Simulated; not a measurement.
# Equation of state of SiO$_{2}$ and its gap

A database entry relaxed whole under r2SCAN (P3_221):

```
Si O
1.0
     4.92148    0.00000    0.00000
    -2.46074    4.26213    0.00000
     0.00000    0.00000    5.41522
Si O
3 6
Direct
  0.46888 0.00000 0.66667
  0.00000 0.46888 0.33333
  0.53112 0.53112 0.00000
  0.41326 0.26915 0.78449
  0.73085 0.14411 0.45116
  0.85589 0.58674 0.11783
  0.26915 0.41326 0.21551
  0.14411 0.73085 0.54884
  0.58674 0.85589 0.88217
```

The cell was scaled uniformly, its shape held, and the atoms relaxed at each volume with plane-wave PAW DFT (r2SCAN, 500 eV, 6×6×6 Γ-centred mesh, fermi-dirac occupations of width 0.020 eV; no spin, no spin-orbit coupling). One row is withheld.

```csv
volume (Å³/atom),energy over the lowest (meV/atom),pressure (GPa),gap over mesh and path (eV)
11.864,6.2,2.86,6.824
12.116,?,?,?
12.369,0.6,0.79,6.672
12.621,0.0,-0.01,6.601
12.874,0.6,-0.73,6.532
13.126,2.2,-1.37,6.466
13.378,4.8,-1.92,6.396
```

Q: Fit the pressures of the other rows to the third-order Birch-Murnaghan form.

A: With f = [(V₀/V)^(2/3) − 1]/2 and P = 3B₀f(1 + 2f)^(5/2)[1 + 3(B₀′ − 4)f/2], least squares gives V₀ = 12.61 Å³ an atom, B₀ = 38.8 GPa and B₀′ = 5.9; the rows miss the fit by 0.02 GPa. The slope of the energies differs from these pressures by less than 0.05 GPa.

Q: How does the gap move with volume?

A: A parabola in ln(V/V₀) through the other rows has the slope dE_g/d ln V = -3.5 eV at V₀, so by B₀ the gap moves by +91 meV a GPa at this fixed shape: it widens under pressure.

Q: What does the withheld row hold?

A: The fit gives 1.76 GPa at 12.116 Å³; the run gave 1.77 GPa and 2.6 meV an atom. Its gap is 6.746 eV, against 6.747 eV from the parabola.

Caveats: the shape of the cell was held, so B₀ is an upper bound where the axes differ in stiffness; 0 K, fixed nuclei; the symmetry was kept, and this need not be the phase that is stable at 0 K; one mesh for all volumes; r2SCAN gaps lie as a rule under measured ones; the slope of the gap can be off by tens of per cent, more where shallow d levels or spin-orbit coupling act on the edges; pressure is positive in compression.

Timing: 8 timed runs behind this (inputs of 9 atoms) took 9 to 23 s of wall time each (median 21 s), on 4 threads of AMD EPYC 9R45 (Zen 5). Launch command: `dft run input.yaml --threads 4 --pin off --max-ram 10240MiB --backend cpu --events-out ev --progress --plain --runs-dir out`. The hosts were shared with other jobs. The program was a development build.
